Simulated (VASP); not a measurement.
CdO2: single point with PBE

Crystal: CdO2.

```
Cd O
1.0
     3.47623    0.00000    0.00000
    -1.73811    3.01050    0.00000
     0.00000    0.00000    4.14808
Cd O
1 2
Direct
  0.99450 0.00472 0.99246
  0.34136 0.66529 0.24291
  0.68025 0.34163 0.74211
```

The cell comes from a database or a generator and needn't be the stable form of this composition.

The cell isn't the ideal one: atoms moved at random, drawn with an rms of 0.05 Å.

```yaml
Program: VASP 6.6.1
Task: single point
Functional: PBE
Potentials_or_basis: VASP PAW PBE potentials, release 64 (Cd, O)
Cutoff: 520 eV
k_mesh: 9 × 9 × 7
Occupations: fermi-dirac, width 0.05 eV
Spin: no spin polarisation
```

```yaml
Pressure: -4.9 GPa
Largest_force: 0.552 eV/Å
Band_gap_on_the_k_mesh: none (metal or under the smearing width)
```

Forces on the atoms (eV/Å):
```
Cd   0.550 -0.039  0.002
O   -0.272  0.012 -0.070
O   -0.279  0.027  0.068
```

Stress tensor (GPa, compression positive):
```
-4.47  0.00  0.03
 0.00 -4.64  0.03
 0.03  0.03 -5.68
```

Levels at points of the mesh, in eV from the Fermi level:
```tsv
k point	band 9	band 10	band 11	band 12	band 13	band 14	band 15	band 16
(0.00, 0.00, 0.00)	-0.90	-0.82	-0.15	-0.07	0.10	3.27	8.58	13.66
```

It took 2 min on 1 thread of AMD EPYC 9R45 96-Core Processor (Zen 5) (shared host), peak memory 0.31 GiB.
